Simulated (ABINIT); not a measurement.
# KBr (Fm-3m) in ABINIT: further runs, part 2 of 2

ABINIT 10.8.3 (patched build). The steps go on from the part before.

## 3. Band structure, BLYP

File run.abi:

```
ndtset 2

pp_dirpath "./"
pseudos "Br.GGA_PBE-JTH.xml, K.GGA_PBE-JTH.xml"

acell 4.6669047558 4.6669047558 4.6669047558 Angstrom
rprim
     0.0000000000     0.7071067812     0.7071067812
     0.7071067812     0.0000000000     0.7071067812
     0.7071067812     0.7071067812     0.0000000000
ntypat 2
znucl 35 19
natom 2
typat 1 2
xcart
     6.2360962113     6.2360962113     6.2360962113
     0.0000000000     0.0000000000     0.0000000000

ecut 20.0
pawecutdg 40.0

ixc -106131

occopt 3
tsmear 0.00183747

nstep 100

iomode 3
prtwf 0
prteig 0
prtebands 0
prtden1 1

kptopt1 1
ngkpt1 7 7 7
nshiftk1 1
shiftk1 0.0 0.0 0.0
nband1 12
tolvrs1 1.0e-9

iscf2 -2
getden2 1
nband2 16
nbdbuf2 2
tolwfr2 1.0e-12
kptopt2 -9
ndivsm2 6
prteig2 1
kptbounds2
     0.0000000000     0.0000000000     0.0000000000
     0.5000000000     0.0000000000     0.5000000000
     0.5000000000     0.2500000000     0.7500000000
     0.3750000000     0.3750000000     0.7500000000
     0.0000000000     0.0000000000     0.0000000000
     0.5000000000     0.5000000000     0.5000000000
     0.6250000000     0.2500000000     0.6250000000
     0.5000000000     0.2500000000     0.7500000000
     0.5000000000     0.5000000000     0.5000000000
     0.3750000000     0.3750000000     0.7500000000
```

Potentials or basis: JTH PAW PBE v2.0.

Command:

```bash
$ abinit run.abi > log 2>&1
```

run.abo:

```text
.Version 10.8.3 of ABINIT
 DATASET    1 : space group Fm -3 m (#225); Bravais cF (face-center cubic)
================================================================================
 Values of the parameters that define the memory need for DATASET  1.
     intxc =       0    ionmov =       0      iscf =      17    lmnmax =      13
     lnmax =       5     mgfft =      36  mpssoang =       3    mqgrid =    3001
     natom =       2  nloc_mem =       2    nspden =       1   nspinor =       1
    nsppol =       1      nsym =      48    n1xccc =       1    ntypat =       2
    occopt =       3   xclevel =       2
       mpw =        2087          nfft =       46656          nkpt =          20
 PAW method is used; the additional fine FFT grid is defined by:
   mgfftf=        54    nfftf =    157464
================================================================================
================================================================================

 DATASET    2 : space group Fm -3 m (#225); Bravais cF (face-center cubic)
================================================================================
 Values of the parameters that define the memory need for DATASET  2.
     intxc =       0    ionmov =       0      iscf =      -2    lmnmax =      13
     lnmax =       5     mgfft =      36  mpssoang =       3    mqgrid =    3001
     natom =       2  nloc_mem =       2    nspden =       1   nspinor =       1
    nsppol =       1      nsym =      48    n1xccc =       1    ntypat =       2
    occopt =       3   xclevel =       2
       mpw =        2120          nfft =       46656          nkpt =         103
 PAW method is used; the additional fine FFT grid is defined by:
   mgfftf=        54    nfftf =    157464
================================================================================
================================================================================

--------------------------------------------------------------------------------
------------- Echo of variables that govern the present computation ------------
--------------------------------------------------------------------------------
 -outvars: echo values of preprocessed input variables --------
[... 962 lines left out ...]
 kpt#   2, nband= 16, wtk=  1.00000, kpt=  0.0294  0.0000  0.0294 (reduced coord)
  -1.06032   -0.49135   -0.45452   -0.45452   -0.45437   -0.03844   -0.03782   -0.03782
   0.12636    0.23859    0.24028    0.24028    0.26933    0.26998    0.39871    0.51117
 kpt#   3, nband= 16, wtk=  1.00000, kpt=  0.0588  0.0000  0.0588 (reduced coord)
  -1.06032   -0.49162   -0.45455   -0.45455   -0.45398   -0.04055   -0.03816   -0.03816
   0.12968    0.23606    0.24269    0.24269    0.27003    0.27261    0.40318    0.49886
 kpt#   4, nband= 16, wtk=  1.00000, kpt=  0.0882  0.0000  0.0882 (reduced coord)
  -1.06031   -0.49200   -0.45461   -0.45461   -0.45340   -0.04372   -0.03870   -0.03870
   0.13485    0.23218    0.24666    0.24666    0.27118    0.27689    0.41021    0.48717
 kpt#   5, nband= 16, wtk=  1.00000, kpt=  0.1176  0.0000  0.1176 (reduced coord)
  -1.06029   -0.49243   -0.45468   -0.45468   -0.45273   -0.04755   -0.03941   -0.03941
   0.14144    0.22734    0.25213    0.25213    0.27276    0.28266    0.41928    0.47441
 kpt#   6, nband= 16, wtk=  1.00000, kpt=  0.1471  0.0000  0.1471 (reduced coord)
  -1.06027   -0.49283   -0.45477   -0.45477   -0.45207   -0.05163   -0.04026   -0.04026
[... 278 lines left out ...]
  -1.06009   -0.49480   -0.45601   -0.45506   -0.44851   -0.07234   -0.05568   -0.05014
   0.21879    0.25388    0.28574    0.30491    0.31813    0.34203    0.36565    0.37868
 kpt# 100, nband= 16, wtk=  1.00000, kpt=  0.4125  0.4125  0.6750 (reduced coord)
  -1.06008   -0.49389   -0.45639   -0.45515   -0.44939   -0.06975   -0.05737   -0.05014
   0.21762    0.25580    0.27969    0.30060    0.32069    0.33884    0.36956    0.38721
 kpt# 101, nband= 16, wtk=  1.00000, kpt=  0.4000  0.4000  0.7000 (reduced coord)
  -1.06007   -0.49300   -0.45676   -0.45525   -0.45022   -0.06705   -0.05910   -0.05010
   0.21430    0.26012    0.27432    0.29685    0.32390    0.33491    0.37491    0.39528
 kpt# 102, nband= 16, wtk=  1.00000, kpt=  0.3875  0.3875  0.7250 (reduced coord)
  -1.06007   -0.49220   -0.45706   -0.45534   -0.45098   -0.06437   -0.06078   -0.04999
   0.20994    0.26324    0.27150    0.29465    0.32734    0.33085    0.38027    0.39336
 kpt# 103, nband= 16, wtk=  1.00000, kpt=  0.3750  0.3750  0.7500 (reduced coord)
  -1.06006   -0.49155   -0.45724   -0.45541   -0.45164   -0.06294   -0.06117   -0.04981
   0.20542    0.25933    0.27517    0.29533    0.32551    0.33211    0.38082    0.39511

== END DATASET(S) ==============================================================
================================================================================

 -outvars: echo values of variables after computation  --------
            acell      8.8191718442E+00  8.8191718442E+00  8.8191718442E+00 Bohr
           etotal1    -4.2239851585E+01
            fcart1    -0.0000000000E+00 -0.0000000000E+00 -0.0000000000E+00
                      -0.0000000000E+00 -0.0000000000E+00 -0.0000000000E+00
            rprim      0.0000000000E+00  7.0710678120E-01  7.0710678120E-01
                       7.0710678120E-01  0.0000000000E+00  7.0710678120E-01
                       7.0710678120E-01  7.0710678120E-01  0.0000000000E+00
           strten1    -5.1170134808E-05 -5.1170134808E-05 -5.1170134808E-05
                       0.0000000000E+00  0.0000000000E+00  0.0000000000E+00
           xangst      3.2999999978E+00  3.2999999978E+00  3.2999999978E+00
                      -2.2609692140E-09 -2.2609693743E-09 -2.2609692140E-09
             xred      4.9999999966E-01  4.9999999966E-01  4.9999999966E-01
                      -3.4257111731E-10 -3.4257106873E-10 -3.4257111731E-10
 Calculation completed.
```

Results:

- Free energy: -1149.4049 eV
- Pressure: 1.5 GPa
- Band gap on the k mesh: 4.43 eV, direct
- Band gap along the path: 4.43 eV, direct
- Valence electrons inside the program's atomic spheres: Br 4.97; K 7.15

Levels at the corners of the path, in eV from the valence-band top:
| point | band 4 | band 5 | band 6 | band 7 | band 8 | band 9 | band 10 | band 11 | band 12 | band 13 |
| --- | --- | --- | --- | --- | --- | --- | --- | --- | --- | --- |
| Γ | -11.34 | -11.34 | 0.00 | 0.00 | 0.00 | 4.43 | 7.54 | 7.54 | 7.54 | 8.35 |
| X | -11.38 | -11.38 | -0.80 | -0.28 | -0.28 | 5.89 | 7.12 | 9.26 | 9.54 | 9.62 |
| W | -11.40 | -11.24 | -0.58 | -0.58 | -0.54 | 7.41 | 7.41 | 8.18 | 8.90 | 10.62 |
| K | -11.37 | -11.26 | -0.69 | -0.64 | -0.33 | 6.62 | 8.08 | 8.51 | 9.06 | 9.88 |
| Γ | -11.34 | -11.34 | 0.00 | 0.00 | 0.00 | 4.43 | 7.54 | 7.54 | 7.54 | 8.35 |
| L | -11.35 | -11.09 | -1.17 | -0.33 | -0.33 | 6.65 | 8.25 | 9.64 | 9.64 | 10.07 |
| U | -11.37 | -11.26 | -0.69 | -0.64 | -0.33 | 6.62 | 8.08 | 8.51 | 9.06 | 9.88 |
| W | -11.40 | -11.24 | -0.58 | -0.58 | -0.54 | 7.41 | 7.41 | 8.18 | 8.90 | 10.62 |
| L | -11.35 | -11.09 | -1.17 | -0.33 | -0.33 | 6.65 | 8.25 | 9.64 | 9.64 | 10.07 |
| K | -11.37 | -11.26 | -0.69 | -0.64 | -0.33 | 6.62 | 8.08 | 8.51 | 9.06 | 9.88 |

Caveat: the PAW data sets were made with another functional, which shifts forces and pressure a little. As with any semilocal functional, this BLYP gap is likely too small.

## 4. Band structure, LDA

run.abi, as its differences from that of step 3:

```diff
@@ -1,6 +1,9 @@
+# Datasets: ground state, then fixed potential
 ndtset 2
 
+# Pseudopotentials
 pp_dirpath "./"
-pseudos "Br.GGA_PBE-JTH.xml, K.GGA_PBE-JTH.xml"
+pseudos "Br.upf, K.upf"
 
+# Structure
 acell 4.6669047558 4.6669047558 4.6669047558 Angstrom
@@ -14,16 +17,20 @@
 typat 1 2
-xcart
-     6.2360962113     6.2360962113     6.2360962113
+xred
+     0.5000000000     0.5000000000     0.5000000000
      0.0000000000     0.0000000000     0.0000000000
 
-ecut 20.0
-pawecutdg 40.0
+# Plane-wave basis
+ecut 36.0
 
-ixc -106131
+# Exchange and correlation
+ixc 7
 
+# Bands and occupations
 occopt 3
-tsmear 0.00183747
+tsmear 0.05 eV
 
+# SCF cycle
 nstep 100
 
+# Output
 iomode 3
@@ -34,2 +41,3 @@
 
+# Dataset 1
 kptopt1 1
@@ -39,4 +47,5 @@
 nband1 12
-tolvrs1 1.0e-9
+tolvrs1 1.0e-10
 
+# Dataset 2: bands along G-X-W-K-G-L-U-W-L-K
 iscf2 -2
@@ -47,3 +56,3 @@
 kptopt2 -9
-ndivsm2 6
+ndivsm2 5
 prteig2 1
```

Potentials or basis: PseudoDojo NC SR LDA v0.4.1 standard.

Command:

```bash
$ abinit run.abi > log 2>&1
```

Results (log left out):

```yaml
Free_energy: -1247.1462 eV
Pressure: -1.7 GPa
Band_gap_on_the_k_mesh: 4.03 eV, direct
Band_gap_along_the_path: 4.03 eV, direct
Valence_electrons_inside_the_program's_atomic_spheres: Br 4.25; K 6.92
```

Levels at the corners of the path, in eV from the valence-band top:
```
point  band 4  band 5  band 6  band 7  band 8  band 9  band 10  band 11  band 12  band 13
    Γ  -11.13  -11.13    0.00    0.00    0.00    4.03     7.36     7.36     7.36     8.23
    X  -11.17  -11.17   -0.85   -0.30   -0.30    5.57     6.86     9.14     9.19     9.45
    W  -11.20  -11.05   -0.62   -0.62   -0.57    7.10     7.10     7.96     8.72    10.46
    K  -11.16  -11.07   -0.73   -0.68   -0.35    6.30     7.84     8.16     8.91     9.80
    Γ  -11.13  -11.13    0.00    0.00    0.00    4.03     7.36     7.36     7.36     8.23
    L  -11.14  -10.91   -1.25   -0.35   -0.35    6.25     7.93     9.52     9.52     9.83
    U  -11.16  -11.07   -0.73   -0.68   -0.35    6.30     7.84     8.16     8.91     9.80
    W  -11.20  -11.05   -0.62   -0.62   -0.57    7.10     7.10     7.96     8.72    10.46
    L  -11.14  -10.91   -1.25   -0.35   -0.35    6.25     7.93     9.52     9.52     9.83
    K  -11.16  -11.07   -0.73   -0.68   -0.35    6.30     7.84     8.16     8.91     9.80
```

## 5. Equation of state, BLYP

File run.abi:

```
# Datasets: one volume each
ndtset 7
getwfk -1
scalecart1 3*0.9795861087
scalecart2 3*0.9864848297
scalecart3 3*0.9932883884
scalecart4 3*1.0000000000
scalecart5 3*1.0066227096
scalecart6 3*1.0131594038
scalecart7 3*1.0196128224

# Pseudopotentials
pp_dirpath "./"
pseudos "Br.GGA_PBE-JTH.xml, K.GGA_PBE-JTH.xml"

# Structure
acell 3*1.0
rprim
     0.0000000000     6.2360962113     6.2360962113
     6.2360962113     0.0000000000     6.2360962113
     6.2360962113     6.2360962113     0.0000000000
ntypat 2
znucl 35 19
natom 2
typat 1 2
xred
     0.5000000000     0.5000000000     0.5000000000
     0.0000000000     0.0000000000     0.0000000000

# Plane-wave basis
ecut 544.227725 eV
pawecutdg 40.0

# k points
kptopt 1
ngkpt 7 7 7
nshiftk 1
shiftk 0.0 0.0 0.0

# Exchange and correlation
ixc -106131

# Bands and occupations
nband 12
occopt 3
tsmear 0.00183747

# SCF cycle
nstep 100
tolvrs 1.0e-9

# Output
iomode 3
prtwf 1
prtden 0
prteig 0
prtebands 0
enunit 2
```

Potentials or basis: JTH PAW PBE v2.0.

Command:

```bash
$ abinit run.abi > log 2>&1
```

run.abo:

```text
.Version 10.8.3 of ABINIT
 DATASET    1 : space group Fm -3 m (#225); Bravais cF (face-center cubic)
================================================================================
 Values of the parameters that define the memory need for DATASET  1.
     intxc =       0    ionmov =       0      iscf =      17    lmnmax =      13
     lnmax =       5     mgfft =      36  mpssoang =       3    mqgrid =    3001
     natom =       2  nloc_mem =       2    nspden =       1   nspinor =       1
    nsppol =       1      nsym =      48    n1xccc =       1    ntypat =       2
    occopt =       3   xclevel =       2
       mpw =        1968          nfft =       46656          nkpt =          20
 PAW method is used; the additional fine FFT grid is defined by:
   mgfftf=        50    nfftf =    125000
================================================================================
================================================================================
[... 71 lines left out ...]
 DATASET    7 : space group Fm -3 m (#225); Bravais cF (face-center cubic)
================================================================================
 Values of the parameters that define the memory need for DATASET  7.
     intxc =       0    ionmov =       0      iscf =      17    lmnmax =      13
     lnmax =       5     mgfft =      40  mpssoang =       3    mqgrid =    3001
     natom =       2  nloc_mem =       2    nspden =       1   nspinor =       1
    nsppol =       1      nsym =      48    n1xccc =       1    ntypat =       2
    occopt =       3   xclevel =       2
       mpw =        2213          nfft =       64000          nkpt =          20
 PAW method is used; the additional fine FFT grid is defined by:
[... 1461 lines left out ...]
            acell      1.0000000000E+00  1.0000000000E+00  1.0000000000E+00 Bohr
           etotal1    -4.2237698314E+01
           etotal2    -4.2238567346E+01
           etotal3    -4.2239277089E+01
           etotal4    -4.2239851585E+01
           etotal5    -4.2240294084E+01
           etotal6    -4.2240625649E+01
           etotal7    -4.2240854560E+01
            fcart1    -0.0000000000E+00 -0.0000000000E+00 -0.0000000000E+00
                      -0.0000000000E+00 -0.0000000000E+00 -0.0000000000E+00
            fcart2    -0.0000000000E+00 -0.0000000000E+00 -0.0000000000E+00
                      -0.0000000000E+00 -0.0000000000E+00 -0.0000000000E+00
            fcart3    -0.0000000000E+00 -0.0000000000E+00 -0.0000000000E+00
                      -0.0000000000E+00 -0.0000000000E+00 -0.0000000000E+00
            fcart4    -0.0000000000E+00 -0.0000000000E+00 -0.0000000000E+00
                      -0.0000000000E+00 -0.0000000000E+00 -0.0000000000E+00
            fcart5    -0.0000000000E+00 -0.0000000000E+00 -0.0000000000E+00
                      -0.0000000000E+00 -0.0000000000E+00 -0.0000000000E+00
[... 38 lines left out ...]
                       0.0000000000E+00  0.0000000000E+00  0.0000000000E+00
           xangst1     3.2326341565E+00  3.2326341565E+00  3.2326341565E+00
                       0.0000000000E+00  0.0000000000E+00  0.0000000000E+00
           xangst2     3.2553999358E+00  3.2553999358E+00  3.2553999358E+00
                       0.0000000000E+00  0.0000000000E+00  0.0000000000E+00
           xangst3     3.2778516795E+00  3.2778516795E+00  3.2778516795E+00
                       0.0000000000E+00  0.0000000000E+00  0.0000000000E+00
           xangst4     3.2999999978E+00  3.2999999978E+00  3.2999999978E+00
                       0.0000000000E+00  0.0000000000E+00  0.0000000000E+00
           xangst5     3.3218549394E+00  3.3218549394E+00  3.3218549394E+00
                       0.0000000000E+00  0.0000000000E+00  0.0000000000E+00
           xangst6     3.3434260303E+00  3.3434260303E+00  3.3434260303E+00
                       0.0000000000E+00  0.0000000000E+00  0.0000000000E+00
           xangst7     3.3647223117E+00  3.3647223117E+00  3.3647223117E+00
                       0.0000000000E+00  0.0000000000E+00  0.0000000000E+00
             xred      5.0000000000E-01  5.0000000000E-01  5.0000000000E-01
                       0.0000000000E+00  0.0000000000E+00  0.0000000000E+00
 Calculation completed.
```

What came out:

| Quantity | Value |
| --- | --- |
| Equilibrium volume | 39.67 Å³/atom (rough: see the caveat) |
| Bulk modulus | 12.3 GPa (rough) |

Energy against volume, from the lowest point:
| volume (Å³/atom) | energy (meV/atom) |
| --- | --- |
| 33.781 | 42.94 |
| 34.500 | 31.12 |
| 35.218 | 21.46 |
| 35.937 | 13.65 |
| 36.656 | 7.63 |
| 37.374 | 3.11 |
| 38.093 | 0.00 |

Caveat: pressures at fixed basis lie under the slope of the energies; the minimum lies near or beyond the end of the volumes run; the PAW data sets were made with another functional, which shifts forces and pressure a little.

## 6. Equation of state, SOGGA

run.abi, as its differences from that of step 5:

```diff
@@ -16,7 +16,7 @@
 # Structure
-acell 3*1.0
+acell 4.6669047558 4.6669047558 4.6669047558 Angstrom
 rprim
-     0.0000000000     6.2360962113     6.2360962113
-     6.2360962113     0.0000000000     6.2360962113
-     6.2360962113     6.2360962113     0.0000000000
+     0.0000000000     0.7071067812     0.7071067812
+     0.7071067812     0.0000000000     0.7071067812
+     0.7071067812     0.7071067812     0.0000000000
 ntypat 2
@@ -40,3 +40,3 @@
 # Exchange and correlation
-ixc -106131
+ixc -150130
 
@@ -45,3 +45,3 @@
 occopt 3
-tsmear 0.00183747
+tsmear 0.05 eV
```

Potentials or basis: JTH PAW PBE v2.0.

Command:

```bash
$ abinit run.abi > log 2>&1
```

Results (log left out):

| Quantity | Value |
| --- | --- |
| Equilibrium volume | 35.19 Å³/atom |
| Bulk modulus | 15.2 GPa |
| Pressure derivative of the bulk modulus | 5.2 |

Energy against volume, from the lowest point:
| volume (Å³/atom) | energy (meV/atom) |
| --- | --- |
| 33.781 | 2.92 |
| 34.500 | 0.67 |
| 35.218 | 0.00 |
| 35.937 | 0.69 |
| 36.656 | 2.64 |
| 37.374 | 5.66 |
| 38.093 | 9.61 |

Caveat: pressures at fixed basis lie under the slope of the energies; the PAW data sets were made with another functional, which shifts forces and pressure a little.

## 7. Equation of state, RPBE

run.abi, as its differences from that of step 6:

```diff
@@ -16,3 +16,3 @@
 # Structure
-acell 4.6669047558 4.6669047558 4.6669047558 Angstrom
+acell 8.8191718382 8.8191718382 8.8191718382
 rprim
@@ -30,3 +30,3 @@
 # Plane-wave basis
-ecut 544.227725 eV
+ecut 20.0
 pawecutdg 40.0
@@ -40,3 +40,3 @@
 # Exchange and correlation
-ixc -150130
+ixc 15
```

Command:

```bash
$ abinit run.abi > log 2>&1
```

The run converged. Its results:

| Item | Value |
| --- | --- |
| Equilibrium volume | 41.69 Å³/atom (rough: see the caveat) |
| Bulk modulus | 10.3 GPa (rough) |

Energy against volume, from the lowest point:
| volume (Å³/atom) | energy (meV/atom) |
| --- | --- |
| 33.781 | 60.16 |
| 34.500 | 45.32 |
| 35.218 | 32.72 |
| 35.937 | 21.98 |
| 36.656 | 13.14 |
| 37.374 | 5.85 |
| 38.093 | 0.00 |

Caveat: pressures at fixed basis lie under the slope of the energies; the minimum lies near or beyond the end of the volumes run; the PAW data sets were made with another functional, which shifts forces and pressure a little.

## 8. The runs side by side

```tsv
task	level	potentials or basis	cutoff (eV)	fine-grid cutoff	gap on the mesh (eV)	pressure (GPa)
equation of state	revPBE+D3	JTH PAW PBE v2.0	544	1088.46 eV	-	-
band structure	BLYP	JTH PAW PBE v2.0	544	1088.46 eV	4.43	1.5
band structure	LDA	PseudoDojo NC SR LDA v0.4.1 standard	980	-	4.03	-1.7
equation of state	BLYP	JTH PAW PBE v2.0	544	1088.46 eV	-	-
equation of state	SOGGA	JTH PAW PBE v2.0	544	1088.46 eV	-	-
equation of state	RPBE	JTH PAW PBE v2.0	544	1088.46 eV	-	-
```

Alike in all rows: no spin polarisation; cell as given; k mesh 7 × 7 × 7; smearing fermi-dirac 0.05 eV.

Caveats: the PAW data sets were made with another functional, which shifts forces and pressure a little (some runs); pressures at fixed basis lie under the slope of the energies (some runs); the minimum lies near or beyond the end of the volumes run (some runs).

Absolute energies hang on the potentials; compare differences alone.
